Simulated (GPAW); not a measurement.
The system is CsPbCl3.

```
CELL_PARAMETERS angstrom
5.60500 0.00000 0.00000
0.00000 5.60500 0.00000
0.00000 0.00000 5.60500
ATOMIC_POSITIONS crystal
Pb 0.50000 0.50000 0.50000
Cs 0.00000 0.00000 0.00000
Cl 0.50000 0.00000 0.50000
Cl 0.00000 0.50000 0.50000
Cl 0.50000 0.50000 0.00000
```

```yaml
Program: GPAW 26.7.0
Task: relaxation of cell and atoms
Functional: RPBE
Dispersion: D3(BJ)+ATM
Potentials_or_basis: the program's PAW data sets (release 1.2.1) made for this functional
Cutoff: 600 eV
Basis: pw
k_mesh: 5 × 5 × 5
Occupations: fermi-dirac, width 0.05 eV
Spin: no spin polarisation
```

At the start: pressure -2.9 GPa; volume 35.22 Å³/atom.

**Question.** How do energy, volume and symmetry change on relaxing?

**Answer.** Over 4 steps the energy falls by 37.5 meV/atom and the volume is 31.39 Å³/atom (-10.9 %); space group Pm-3m (No. 221, to 0.05 Å).

The path:
| step | energy change (eV) | largest force (eV/Å) | pressure (GPa) | volume (Å³) |
| --- | --- | --- | --- | --- |
| 1 | 0.0000 | 0.0000 | -2.90 | 176.09 |
| 2 | -0.0167 | 0.0000 | -2.80 | 175.13 |
| 3 | -0.1853 | 0.0000 | 0.30 | 155.32 |
| 4 | -0.1874 | 0.0000 | -0.04 | 156.96 |

Final structure:
```yaml
crystal:
  lattice:
    - [5.39420, 0.00000, 0.00000]
    - [0.00000, 5.39420, 0.00000]
    - [0.00000, 0.00000, 5.39420]
  atoms:
    - { symbol: Pb, position: [0.50000, 0.50000, 0.50000] }
    - { symbol: Cs, position: [0.00000, 0.00000, 0.00000] }
    - { symbol: Cl, position: [0.50000, 0.00000, 0.50000] }
    - { symbol: Cl, position: [0.00000, 0.50000, 0.50000] }
    - { symbol: Cl, position: [0.50000, 0.50000, 0.00000] }
```

Caveat: the real-space grid changes only in steps as the cell moves.

Run time: the GPAW run behind this (5 atoms in its input) needed 1.9 min (wall time) on one thread of Arm Neoverse V2. The host was shared with other jobs, which can slow a run.
